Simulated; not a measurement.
The system is MnSe.

```
Se Mn
1.0
     0.00000    2.73429    2.73429
     2.73429    0.00000    2.73429
     2.73429    2.73429    0.00000
Se Mn
1 1
Direct
  0.50000 0.50000 0.50000
  0.00000 0.00000 0.00000
```

The cell is a database's computed one.

Base run:

* Program: an electronic-structure code
* Functional: LDA
* Potentials or basis: built-in PAW
* Cutoff: 420 eV (not typed: the program's choice for these potentials)
* k mesh: 8 × 8 × 8
* Occupations: fermi-dirac, width 0.05 eV
* Spin: collinear spin, ferromagnetic start
* Starting moments: [0.0, 4.0] μB

Its results: band gap on the k mesh none (metal or under the smearing width); pressure -9.2 GPa; net moment 4.66 μB per cell; site moments Se +0.12; Mn +4.20 μB.

Q: The run is repeated on the same cell with these changes: hubbard terms from none to Mn d U = 5 eV; hubbard projectors from none to ortho-atomic (the default). What comes out?

A: Band gap on the k mesh 0.18 eV, indirect (least direct gap 1.82 eV); pressure -1.6 GPa; net moment 5.00 μB per cell; site moments Se +0.08; Mn +4.57 μB.

The U term pushes filled and empty states of the shell apart.

Caveats: a cell with one magnetic atom can't hold antiferromagnetic order, which such compounds often take; the PAW data sets come from PBE, with cores solved anew for the run's functional, which leaves a small shift of forces and pressure; semilocal functionals often make such compounds metallic where correlation or magnetic order opens a gap, which also shifts bond lengths (some runs); the magnetic or orbital state may not be the lowest (some runs).

Wall time of the runs with 2 atoms in the input: LDA+U band structure, 6.7 s; LDA band structure, 7 s. They ran on 2 threads of Arm Neoverse V1. Launch command: `dft run input.yaml --threads 2 --pin off --max-ram 5632MiB --backend cpu --events-out ev --progress --plain --runs-dir out`. This isn't a like-for-like benchmark. The hosts were shared, and the program was a development build.
